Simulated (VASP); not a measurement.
# Ta2C (P-3m1) in VASP: settings compared

One crystal, Ta2C, is run at these levels: revPBE+D2, TB-mBJ, r2SCAN+rVV10+U; tasks: density of states, band structure, core levels.

Program: VASP 6.6.1. These are calculated values, not measurements. Logs are shortened: lines on timing, memory, paths and dates and some standing lists are left out, and cuts for length are marked.

## 1. The structure

Symmetry: P-3m1, No. 164, trigonal system. Conventional cell: a = 3.106 Å, b = 3.106 Å, c = 4.946 Å, α = 90.00°, β = 90.00°, γ = 120.00°. Ta (site symmetry 3m) has 3 C at 2.18 Å as nearest neighbours. C (site symmetry -3m) has 6 Ta at 2.18 Å as nearest neighbours.

## 2. Density of states, revPBE+D2, spin-orbit coupling, no magnetisation (cell strained at random at fixed volume)

run.py reads:

```python
from ase.calculators.vasp import Vasp
from ase.dft.dos import DOS
from ase.io import read

atoms = read('Ta2C.xyz')
calc = Vasp(
    directory='calc',
    xc='revpbe',
    pp='PBE',
    setups='minimal',
    prec='Accurate',
    encut=500,
    ediff=1e-08,
    ismear=1,
    sigma=0.1,
    lreal=False,
    lasph=True,
    nelm=80,
    algo='Normal',
    isif=2,
    lwave=False,
    lcharg=False,
    lorbit=11,
    lsorbit=True,
    gga_compat=False,
    lmaxmix=4,
    ivdw=1,
    amix=0.2,
    bmix=0.0001,
    amix_mag=0.8,
    bmix_mag=0.0001,
    kpts=[7, 7, 5],
    gamma=True,
    nbands=27,
)
atoms.calc = calc

print('energy (eV):', atoms.get_potential_energy())
print('free energy (eV):', atoms.get_potential_energy(force_consistent=True))
print('forces (eV/A):')
print(atoms.get_forces())
print('stress (eV/A^3, Voigt):', atoms.get_stress())
print('Fermi level (eV):', calc.get_fermi_level())
dos = DOS(calc, width=0.2, window=(-10, 10), npts=301)
print('E - E_F (eV), DOS (1/eV)')
for e, g in zip(dos.get_energies(), dos.get_dos()):
    print(f'{e:8.3f} {g:10.4f}')
```

Ta2C.xyz reads:

```xyz
3
Lattice="3.1561420000 0.0115550000 0.0212830000 -1.5680640000 2.6263410000 -0.0410010000 0.0338940000 -0.0558300000 4.9752530000" Properties=species:S:1:pos:R:3 pbc="T T T"
Ta     1.6067590399      0.8413900515      3.7219611581
Ta     0.0152129601      1.7406759485      1.2335738419
C      0.0000000000      0.0000000000      0.0000000000
```

Potentials or basis: VASP PAW PBE potentials, release 64 (Ta, C).

Launch:

```console
$ python run.py
```

Standard output:

```text
energy (eV): -38.74950544
free energy (eV): -38.74961218
forces (eV/A):
[[ 0.11300523 -0.28463792 -0.603356  ]
 [-0.11300523  0.28463792  0.603356  ]
 [-0.          0.         -0.        ]]
stress (eV/A^3, Voigt): [ 0.08812393  0.01239782  0.08332189 -0.03343969  0.0073831   0.00183796]
Fermi level (eV): 6.7521448
E - E_F (eV), DOS (1/eV)
 -10.000     0.0000
  -9.933     0.0000
  -9.867     0.0000
  -9.800     0.0000
  -9.733     0.0000
  -9.667     0.0000
[... 293 lines left out ...]
   9.933     0.0000
  10.000     0.0000
```

It took 2.2 min on 1 thread of Intel Xeon 6975P-C (Granite Rapids), shared host; peak memory 0.36 GiB.

Results:

- Free energy: -38.7496 eV
- Pressure: -9.8 GPa
- Largest force: 0.677 eV/Å
- Valence electrons inside the program's atomic spheres: Ta 4.97; C 2.48
- Dispersion energy per atom: -1.656 eV

Forces on the atoms (eV/Å):
```
Ta   0.113 -0.285 -0.603
Ta  -0.113  0.285  0.603
C    0.000  0.000  0.000
```

Caveat: the PAW data sets were made with another functional, which shifts forces and pressure a little.

## 3. Band structure, TB-mBJ

POSCAR reads:

```
Ta2C
3.1059
    1.000000000000      0.000000000000      0.000000000000
   -0.500000000000      0.866025403780      0.000000000000
    0.000000000000      0.000000000000      1.592581860330
Ta C
2 1
Direct
    0.6666666667      0.3333333333      0.7479900000
    0.3333333333      0.6666666667      0.2520100000
    0.0000000000      0.0000000000      0.0000000000
```

INCAR.step1 reads:

```
PREC = Accurate ; ENCUT = 520
EDIFF = 1E-5 ; ISMEAR = -1
SIGMA = 0.05 ; LREAL = False
LASPH = True ; NELM = 60
ALGO = Normal ; ISIF = 2
LWAVE = True ; LCHARG = False
LMAXMIX = 4 ; GGA = PE
```

INCAR.step2 reads:

```
PREC = Accurate ; ENCUT = 520
EDIFF = 1E-7 ; ISMEAR = -1
SIGMA = 0.05 ; LREAL = False
LASPH = True ; NELM = 60
ALGO = Normal ; ISIF = 2
LWAVE = False ; LCHARG = False
LMAXMIX = 4 ; METAGGA = MBJ
ISTART = 1
```

KPOINTS reads:

```
Automatic mesh
0
Gamma
  10 10 6
```

KPOINTS_OPT reads:

```
path GMKGALHA,LM,KH
20
line-mode
reciprocal
 0.0000000000  0.0000000000  0.0000000000  G
 0.5000000000  0.0000000000  0.0000000000  M

 0.5000000000  0.0000000000  0.0000000000  M
 0.3333333333  0.3333333333  0.0000000000  K

 0.3333333333  0.3333333333  0.0000000000  K
 0.0000000000  0.0000000000  0.0000000000  G

 0.0000000000  0.0000000000  0.0000000000  G
 0.0000000000  0.0000000000  0.5000000000  A

 0.0000000000  0.0000000000  0.5000000000  A
 0.5000000000  0.0000000000  0.5000000000  L

 0.5000000000  0.0000000000  0.5000000000  L
 0.3333333333  0.3333333333  0.5000000000  H

 0.3333333333  0.3333333333  0.5000000000  H
 0.0000000000  0.0000000000  0.5000000000  A

 0.5000000000  0.0000000000  0.5000000000  L
 0.5000000000  0.0000000000  0.0000000000  M

 0.3333333333  0.3333333333  0.0000000000  K
 0.3333333333  0.3333333333  0.5000000000  H
```

Potentials or basis: VASP PAW PBE potentials, release 54 (Ta_pv, C).

Launch:

```console
$ cat potpaw_PBE.54/Ta_pv/POTCAR potpaw_PBE.54/C/POTCAR > POTCAR
$ cp INCAR.step1 INCAR
$ mpirun -np 1 vasp_std > vasp.out
$ cp INCAR.step2 INCAR
$ mpirun -np 1 vasp_std > vasp.out
```

Wall time 2.8 min (1 thread of Intel Xeon Platinum 8488C (Sapphire Rapids), shared host); peak memory 0.22 GiB.

Results (log left out):

| Quantity | Value |
| --- | --- |
| Band gap along the path | none (metal or under the smearing width) |

Levels at the corners of the path, in eV from the Fermi level:
```tsv
point	band 11	band 12	band 13	band 14	band 15	band 16
Γ	-3.24	-0.04	0.47	0.47	1.08	1.08
M	-3.68	-1.92	-0.44	3.28	3.44	4.43
M	-3.68	-1.92	-0.44	3.28	3.44	4.43
K	-2.52	-1.95	-1.95	2.58	2.58	3.68
K	-2.52	-1.95	-1.95	2.58	2.58	3.68
Γ	-3.24	-0.04	0.47	0.47	1.08	1.08
Γ	-3.24	-0.04	0.47	0.47	1.08	1.08
A	-1.88	-1.74	-0.25	-0.25	2.79	2.79
A	-1.88	-1.74	-0.25	-0.25	2.79	2.79
L	-2.50	-1.30	-1.16	1.43	1.48	4.28
L	-2.50	-1.30	-1.16	1.43	1.48	4.28
H	-1.58	-1.28	-1.28	1.30	2.31	2.31
H	-1.58	-1.28	-1.28	1.30	2.31	2.31
A	-1.88	-1.74	-0.25	-0.25	2.79	2.79
L	-2.50	-1.30	-1.16	1.43	1.48	4.28
M	-3.68	-1.92	-0.44	3.28	3.44	4.43
K	-2.52	-1.95	-1.95	2.58	2.58	3.68
H	-1.58	-1.28	-1.28	1.30	2.31	2.31
```

Caveat: the PAW data sets were made with another functional, which shifts forces and pressure a little; spin-orbit coupling is left out, which moves the levels of the heavy elements.

## 4. Core levels, r2SCAN+rVV10+U, spin-orbit coupling, no magnetisation

INCAR reads:

```
PREC = Accurate
ENCUT = 520
EDIFF = 1E-7
ISMEAR = 0
SIGMA = 0.05
LREAL = F
LASPH = T
NELM = 100
ALGO = Normal
ISIF = 2
LWAVE = F
LCHARG = F
MAGMOM = 0 0 0 0 0 0 0 0 0
LORBIT = 11
LSORBIT = T
GGA_COMPAT = F
LMAXMIX = 4
LDAU = T
LDAUTYPE = 2
LDAUL = 2 -1
LDAUU = 6.2 0
LDAUJ = 0 0
LDAUPRINT = 1
METAGGA = R2SCAN
LMIXTAU = T
LUSE_VDW = T
IVDW_NL = 2
BPARAM = 11.95
CPARAM = 0.0093
ICORELEVEL = 1
```

KPOINTS reads:

```
regular mesh
0
Gamma
  6 6 4
```

POSCAR reads:

```
Ta2C
1.0
    3.1059000000      0.0000000000      0.0000000000
   -1.5529500000      2.6897883016      0.0000000000
    0.0000000000      0.0000000000      4.9464000000
Ta C
2 1
Direct
    0.6666666667      0.3333333333      0.7479900000
    0.3333333333      0.6666666667      0.2520100000
    0.0000000000      0.0000000000      0.0000000000
```

Potentials or basis: VASP PAW PBE potentials, release 64 (Ta_pv, C).

Launch:

```console
$ cat potpaw_PBE.64/Ta_pv/POTCAR potpaw_PBE.64/C/POTCAR > POTCAR
$ mpirun -np 1 vasp_ncl > vasp.out
```

OUTCAR:

```text
PREC = Accurate
   ENCUT = 520
   EDIFF = 1E-7
   ISMEAR = 0
   LREAL = F
   LASPH = T
   NELM = 100
   ISIF = 2
   LORBIT = 11
   LSORBIT = T
   METAGGA = R2SCAN
   IVDW_NL = 2
   BPARAM = 11.95

 ion  position               nearest neighbor table
   1  0.667  0.333  0.748-   3 2.18   3 2.18   3 2.18   2 3.04   2 3.04   2 3.04   2 3.07   2 3.07
                             2 3.07
   2  0.333  0.667  0.252-   3 2.18   3 2.18   3 2.18   1 3.04   1 3.04   1 3.04   1 3.07   1 3.07
                             1 3.07
   3  0.000  0.000  0.000-   1 2.18   2 2.18   2 2.18   1 2.18   1 2.18   2 2.18

  LATTYP: Found a hexagonal cell.
 ALAT       =     3.1059000000
 C/A-ratio  =     1.5925818603

  Lattice vectors:

 A1 = (   3.1059000000,   0.0000000000,   0.0000000000)
 A2 = (  -1.5529500000,   2.6897883016,   0.0000000000)
 A3 = (   0.0000000000,   0.0000000000,   4.9464000000)

Analysis of symmetry for initial positions (statically):
=====================================================================
[... 650 lines left out ...]
     0.0000000    -0.0200835     0.0000000    -0.0200835     0.0000000
    -0.0053506    -0.0064988    -0.0200835     0.0000000    -0.0053506
    -0.0236171    -0.0053506     0.0000000    -0.0053506     0.0000000
 l=   3
     0.0000000     0.0000000     0.0000000     0.0000000     0.0000000     0.0000000     0.0000000
     0.0000000     0.0000000     0.0000000     0.0000000     0.0000000     0.0000000     0.0000000
     0.0000000     0.0000000     0.0000000     0.0000000     0.0000000     0.0000000     0.0000000
     0.0000000     0.0000000     0.0000000     0.0000000     0.0000000     0.0000000     0.0000000
[... 29 lines left out ...]
 l=   2
     0.0000000     0.0000000     0.0000000     0.0000000     0.0000000
     0.0000000     0.0000000     0.0000000     0.0000000     0.0000000
     0.0000000     0.0000000     0.0000000     0.0000000     0.0000000
     0.0000000     0.0000000     0.0000000     0.0000000     0.0000000
     0.0000000     0.0000000     0.0000000     0.0000000     0.0000000
 l=   3
     0.0000000     0.0000000     0.0000000     0.0000000     0.0000000     0.0000000     0.0000000
     0.0000000     0.0000000     0.0000000     0.0000000     0.0000000     0.0000000     0.0000000
     0.0000000     0.0000000     0.0000000     0.0000000     0.0000000     0.0000000     0.0000000
     0.0000000     0.0000000     0.0000000     0.0000000     0.0000000     0.0000000     0.0000000
     0.0000000     0.0000000     0.0000000     0.0000000     0.0000000     0.0000000     0.0000000
     0.0000000     0.0000000     0.0000000     0.0000000     0.0000000     0.0000000     0.0000000
     0.0000000     0.0000000     0.0000000     0.0000000     0.0000000     0.0000000     0.0000000

 total charge

# of ion       s       p       d       tot
------------------------------------------
    1        0.365   6.290   2.116   8.771
    2        0.365   6.290   2.116   8.771
    3        0.893   1.641   0.000   2.534
--------------------------------------------------
tot          1.623  14.220   4.232  20.075

 magnetization (x)

# of ion       s       p       d       tot
------------------------------------------
    1        0.000  -0.000   0.000   0.000
    2        0.000  -0.000   0.000  -0.000
    3        0.000  -0.000   0.000  -0.000
--------------------------------------------------
tot          0.000  -0.000   0.000   0.000

 magnetization (y)

# of ion       s       p       d       tot
------------------------------------------
    1        0.000   0.000   0.000   0.000
    2        0.000   0.000  -0.000  -0.000
    3        0.000   0.000   0.000   0.000
--------------------------------------------------
tot          0.000   0.000   0.000   0.000

 magnetization (z)

# of ion       s       p       d       tot
------------------------------------------
    1        0.000   0.000   0.000   0.000
    2        0.000   0.000   0.000   0.000
    3        0.000   0.000   0.000   0.000
--------------------------------------------------
tot          0.000   0.000   0.000   0.000
```

It took 7 min on 1 thread of Intel Xeon Platinum 8488C (Sapphire Rapids), shared host; peak memory 0.46 GiB.

Results:

* Free energy: -99.4626 eV
* Pressure: 19.5 GPa
* Largest force: 1.298 eV/Å
* Valence electrons inside the program's atomic spheres: Ta 8.77; C 2.53

Forces in eV/Å, atoms in the order of the input:
```
Ta   0.000  0.000 -1.298
Ta   0.000  0.000  1.298
C    0.000  0.000  0.000
```

Stress tensor (GPa, compression positive):
```
19.28  0.00  0.00
 0.00 19.28  0.00
 0.00  0.00 19.86
```

Core levels (eV, on the scale of the bands):
| atom | levels |
| --- | --- |
| 1 Ta | 1s -67523.4, 2s -11632.0, 2p -10200.6, 3s -2674.7, 3p -2247.5, 3d -1750.4, 4s -547.8, 4p -406.8, 4d -225.8, 4f -24.6, 5s -67.2 |
| 2 Ta | 1s -67523.4, 2s -11632.0, 2p -10200.6, 3s -2674.7, 3p -2247.5, 3d -1750.4, 4s -547.8, 4p -406.8, 4d -225.8, 4f -24.6, 5s -67.2 |
| 3 C | 1s -267.5 |

Caveat: the k mesh is coarse (spacing up to 0.39 Å⁻¹), so the values aren't converged; the PAW data sets were made with another functional, which shifts forces and pressure a little; the U is typed as a test and isn't derived for this compound.

## 5. The reference run

An earlier run on the cell as given: functional PBE; potentials or basis VASP PAW PBE potentials, release 64 (Ta_pv, C); cutoff 520 eV; k mesh 10 × 10 × 6; occupations fermi-dirac, width 0.05 eV; no spin polarisation.

* Pressure: 4.4 GPa
* Largest force: 0.235 eV/Å
* Band gap on the k mesh: none (metal or under the smearing width)

## 6. Overview

| task | level | potentials or basis | spin | U | cell | k mesh | cutoff (eV) | smearing | other keys | mesh quality | pressure (GPa) | largest force (eV/Å) |
| --- | --- | --- | --- | --- | --- | --- | --- | --- | --- | --- | --- | --- |
| density of states | revPBE+D2 | VASP PAW PBE potentials, release 64 (Ta, C) | SOC, no magnetisation | - | cell strained at random at fixed volume | 7 × 7 × 5 | 500 | methfessel-paxton 0.1 eV | EDIFF = 1e-08; AMIX = 0.2; BMIX = 0.0001; AMIX_MAG = 0.8; … | not flagged | -9.8 | 0.68 |
| band structure | TB-mBJ | VASP PAW PBE potentials, release 54 (Ta_pv, C) | off | - | as given | 10 × 10 × 6 | 520 | fermi-dirac 0.05 eV | - | not flagged | - | - |
| core levels | r2SCAN+rVV10+U | VASP PAW PBE potentials, release 64 (Ta_pv, C) | SOC, no magnetisation | Ta d U = 6.2 eV | as given | 6 × 6 × 4 | 520 | gaussian 0.05 eV | k = 6 × 6 × 4 | coarse | 19.5 | 1.30 |
| single point | PBE | VASP PAW PBE potentials, release 64 (Ta_pv, C) | off | - | as given | 10 × 10 × 6 | 520 | fermi-dirac 0.05 eV | - | not flagged | 4.4 | 0.23 |

Caveats: some runs use coarse meshes; the PAW data sets were made with another functional, which shifts forces and pressure a little (some runs); spin-orbit coupling is left out, which moves the levels of the heavy elements (some runs); the U is typed as a test and isn't derived for this compound (some runs).

Absolute energies hang on the potentials; compare differences alone.
